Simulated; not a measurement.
V₂O₅ — V-51 NMR of the central transition

Cell: a Materials Project structure (computed, not necessarily an observed phase), atoms as given.

Space group Pnma (No. 62); a = 9.9843, b = 3.5724, c = 9.9715 Å.

| site | Wyckoff | site symmetry | x | y | z |
| --- | --- | --- | --- | --- | --- |
| V1 | 4c | .m. | 0.1252 | 0.7500 | 0.0154 |
| V5 | 4c | .m. | 0.0704 | 0.2500 | 0.6048 |
| O9 | 4c | .m. | 0.0039 | 0.7500 | 0.2534 |
| O10 | 4c | .m. | 0.0634 | 0.7500 | 0.5433 |
| O11 | 4c | .m. | 0.0709 | 0.2500 | 0.0355 |
| O12 | 4c | .m. | 0.2098 | 0.7500 | 0.8801 |
| O13 | 4c | .m. | 0.2441 | 0.2500 | 0.6398 |

One atom of each set is listed.

Level of theory: DFT, PBE, plane waves and PAW, scalar-relativistic, 420 eV cutoff, Γ-centred 3×6×3 k-points, Fermi–Dirac smearing 0.02 eV.

V-51 has I = 7/2 and Q = -52.00 mb (Pyykkö 2018); at 7.05 T its Larmor frequency is ν₀ = 79.1 MHz. Only the quadrupole interaction is simulated: positions count from each site's isotropic chemical shift, and J coupling is left out, as are shift anisotropy and dipolar coupling, which fast spinning averages.

Problem. Simulate the second-order pattern (fast magic-angle spinning, Gaussian broadening 0.01 kHz) of site V5 (5 O at 1.60–1.99 Å).

Solution. The calculation gives C_Q = 1.92 MHz and η = 0.73, so ν_Q = 0.137 MHz and the centre of gravity lies at -1.77 ppm (-0.140 kHz).

offset (kHz), height and a bar:
```
  -0.3404          0 
  -0.3289          1 
  -0.3174          7 ##
  -0.3059          8 ##
  -0.2944          9 ###
  -0.2829         16 #####
  -0.2713         21 ######
  -0.2598         22 #######
  -0.2483         23 #######
  -0.2368         25 #######
  -0.2253         26 ########
  -0.2138         28 ########
  -0.2023         31 #########
  -0.1908         35 ###########
  -0.1792         63 ###################
  -0.1677        100 ##############################
  -0.1562         79 ########################
  -0.1447         74 ######################
  -0.1332         83 #########################
  -0.1217         82 #########################
  -0.1102         62 ###################
  -0.0987         53 ################
  -0.0871         47 ##############
  -0.0756         43 #############
  -0.0641         40 ############
  -0.0526         37 ###########
  -0.0411         35 ###########
  -0.0296         33 ##########
  -0.0181         31 #########
  -0.0066         22 #######
   0.0050          2 #
   0.0165          0
```

The largest force is 0.6 eV/Å, so the atoms aren't at the calculated equilibrium and relaxing them would move these values.

Run time: the run behind this (28 atoms in its input) took 90 s on one thread of Arm Neoverse V2, with a peak memory of 0.92 GiB. Command: `dft run input.yaml --threads 1 --pin off --max-ram 3072MiB --backend cpu --events-out ev --progress --plain --runs-dir out`. The host was shared with other jobs. The program was a development build.
